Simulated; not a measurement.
**InTe under changes of volume**

One of the cells (29.218 Å³/atom); the others are scaled copies at fixed shape and fractional positions:

```xyz
2
Lattice="0.0000 3.0800 3.0800 3.0800 0.0000 3.0800 3.0800 3.0800 0.0000" Properties=species:S:1:pos:R:3 pbc="T T T"
Te    3.0800    3.0800    3.0800
In    0.0000    0.0000    0.0000
```

* Program: an electronic-structure code
* Functional: PBE
* Dispersion: D3(BJ)
* Potentials or basis: built-in PAW
* Cutoff: 420 eV (not typed: the program's choice for these potentials)
* k mesh: 8 × 8 × 8
* Occupations: fermi-dirac, width 0.05 eV
* Spin: no spin polarisation

```tsv
volume (Å³/atom)	energy over the lowest point (meV/atom)	pressure (GPa)
27.465	?	?
28.049	14.33	3.0
28.634	5.66	1.8
29.218	1.03	0.8
29.802	0.00	-0.2
30.387	2.17	-1.0
30.971	7.21	-1.7
```

Task: What does the run at 27.465 Å³/atom give?

Result: Energy over the lowest point 27.65 meV/atom; pressure 4.4 GPa.

Worked out: A Birch-Murnaghan fit of order 3 (a polynomial in V^(-2/3)) to the other rows has its minimum at 29.69 Å³/atom with B0 = V·E''(V) = 46 GPa and B' = 4.8. It gives 27.50 meV/atom at 27.465 Å³/atom, against the run's 27.65, and -dE/dV = 4.3 GPa, against 4.4.

Energies are extrapolated to zero smearing.

Caveats: pairwise dispersion overbinds metals, which lowers pressure and volume.

Cost: 7 timed runs behind this (PBE+D3(BJ) single point; inputs of 2 atoms) needed 0.8 to 1.1 s of wall time each (median 0.98 s), on 2 threads of Arm Neoverse V2. Launch command: `dft run input.yaml --threads 2 --pin off --max-ram 5120MiB --backend cpu --events-out ev --progress --plain --runs-dir out`. The hosts were shared, and the program was a development build.
